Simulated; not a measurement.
Sr2Bi from LDA upwards

The starting cell is an entry of the Crystallography Open Database (1985):

```
Sr Bi
1.0
    -2.50500    2.50500    8.84000
     2.50500   -2.50500    8.84000
     2.50500    2.50500   -8.84000
Sr Bi
4 2
Cartesian
  0.0000 2.5050 0.0000
  2.5050 0.0000 0.0000
  0.0000 0.0000 5.8167
  0.0000 0.0000 11.8633
  0.0000 0.0000 2.4398
  0.0000 0.0000 15.2402
```

Atoms and cell were relaxed at zero pressure with plane-wave PAW DFT (one set of PAW datasets, made under PBE, for all functionals; 420 eV; 8×8×8 Γ-centred mesh, fermi-dirac occupations of width 0.100 eV; no spin polarisation, no spin-orbit coupling, no dispersion correction), keeping the symmetry (I4/mmm, No. 139).

Problem. What cells and energies do LDA, PBEsol, PBE give?

Solution. The relaxed conventional cells:

```
functional  a (Å)   c (Å)  volume (Å³/atom)  formation energy (eV/atom)
       LDA  4.951  17.681             36.12                      -0.847
    PBEsol  5.037  17.903             37.85                      -0.799
       PBE  5.143  18.146             40.00                      -0.768
 the entry  5.010  17.680             36.98                           –
```

LDA gives the smallest volume and PBE the largest, 10.7 % more, the usual order, since LDA overbinds and PBE's gradient terms loosen the lattice. Against the entry's volume: LDA -2.3 %, PBEsol +2.3 %, PBE +8.2 %; LDA and PBEsol come about as near. The formation energies span 0.08 eV an atom, lowest under LDA.

Caveats: each relaxation keeps the start's symmetry, so a distorted cell may lie lower; computed cells are at 0 K with fixed nuclei, while the entry holds thermal expansion, often some tenths of a per cent in volume and more in soft crystals; no spin-orbit coupling, which moves formation energies of heavy elements; formation energies are at zero smearing against the elements' usual phases under the same functional, gases as free molecules, uncorrected.

Cost: 4 timed runs behind this (inputs of 6 atoms) took 53 to 72 s of wall time each, on 2 threads of Arm Neoverse V2. Launch command: `dft run input.yaml --threads 2 --pin off --max-ram 5632MiB --backend cpu --events-out ev --progress --plain --runs-dir out`. The hosts were shared, and the program was a development build.
